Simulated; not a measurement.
**Strain response of InTe**

Theory: DFT PBE, scalar-relativistic, plane waves, PAW. (420 eV cutoff, 12×12×12 k-mesh, Gaussian smearing of 0.10 eV, no spin polarisation)

The relaxed crystal:

```xyz
2
Lattice="3.8831 0.0000 0.0000 0.0000 3.8831 0.0000 0.0000 0.0000 3.8831" Properties=species:S:1:pos:R:3 pbc="T T T"
In    0.0000    0.0000    0.0000
Te    1.9416    1.9416    1.9416
```

Deformation: biaxial strain in the a-b plane, with the length and tilt of c and the atoms relaxed, all within the symmetry that the strain leaves. Energies are extrapolated to zero smearing. The crystal is soft along this strain: near the reference the energy changes by no more than the mesh and smearing resolve.

A cell with an odd number of electrons and no spin polarisation is a metal by construction and may be lower with spin.

(1) Give the structure at +2.0 %.

Answers

(1)
```xyz
2
Lattice="3.9608 0.0000 0.0000 0.0000 3.9608 0.0000 0.0000 0.0000 3.7564" Properties=species:S:1:pos:R:3 pbc="T T T"
In    0.0000    0.0000    0.0000
Te    1.9804    1.9804    1.8782
```
Space group P4/mmm (123), -1.0 meV/atom over the relaxed crystal.

Wall-clock times with 2 atoms in the input, where recorded: PBE single point, 5.6 s; PBE cell relaxation (6 runs), 55 to 95 s each. They ran on one thread (processor not recorded). Each time covers all that its run computed. The program was a development build.
